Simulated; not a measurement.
Here is a calculation.

The input input.yaml:

```yaml
crystal:
  lattice:
    - [0.0, 2.3716578527, 2.3716578527]
    - [2.3716578527, 0.0, 2.3716578527]
    - [2.3716578527, 2.3716578527, 0.0]
  atoms:
    - { symbol: "Y", position: [0.0, 0.0, 0.0], spin: -0.04 }
    - { symbol: "N", position: [0.5, 0.5, 0.5] }
kpoints:
  mp_grid: { grid: [9, 9, 9] }
scf:
  occupations: { method: fermi_dirac, width: 0.01 }
hamiltonian:
  xc: { exchange: pbe, correlation: lyp }
  pseudopotentials: { kind: all_electron, datasets: crystal }
magnetization:
  spin_polarized: true
output:
  forces: true
  stress: true
relax:
  f_tol: 0.01
  max_steps: 60
  cell: {}
```

Potentials or basis: all-electron PAW datasets made for the crystal.

The run is started by

```console
$ dft run input.yaml --threads 1 --pin off --max-ram 2560MiB --backend cpu --events-out ev --progress --plain --runs-dir out
```

Task: What does it give for the relaxed volume?

Result: 15.24 Å³/atom.

Task: Estimate the relaxed cell.

Result: a = 3.506 Å, b = 3.506 Å, c = 3.506 Å, α = 60.00°, β = 60.00°, γ = 60.00°.

Task: Estimate the space group after relaxing (to 0.05 Å).

Result: Fm-3m (No. 225).

Task: Predict the band gap on the k mesh.

Result: 0.44 eV.

Final structure:
```cif
data_structure
_symmetry_space_group_name_H-M 'P 1'
_symmetry_Int_Tables_number 1
_cell_length_a 3.5061
_cell_length_b 3.5061
_cell_length_c 3.5061
_cell_angle_alpha 60.000
_cell_angle_beta 60.000
_cell_angle_gamma 60.000
_cell_volume 30.47
loop_
_atom_site_label
_atom_site_type_symbol
_atom_site_fract_x
_atom_site_fract_y
_atom_site_fract_z
_atom_site_occupancy
Y1 Y 0.00000 0.00000 0.00000 1
N1 N 0.50000 0.50000 0.50000 1
```

Caveat: the program listed the state as in doubt; an odd mesh through Γ misses points on the zone boundary, where band edges often lie; the starting moments weren't kept.

The PBE-LYP cell relaxation behind this (2 atoms in its input) took 12 s of wall time on one thread of AMD EPYC 9R45 (Zen 5), with a peak memory of 0.57 GiB. The host was shared with other jobs. The program was a development build.
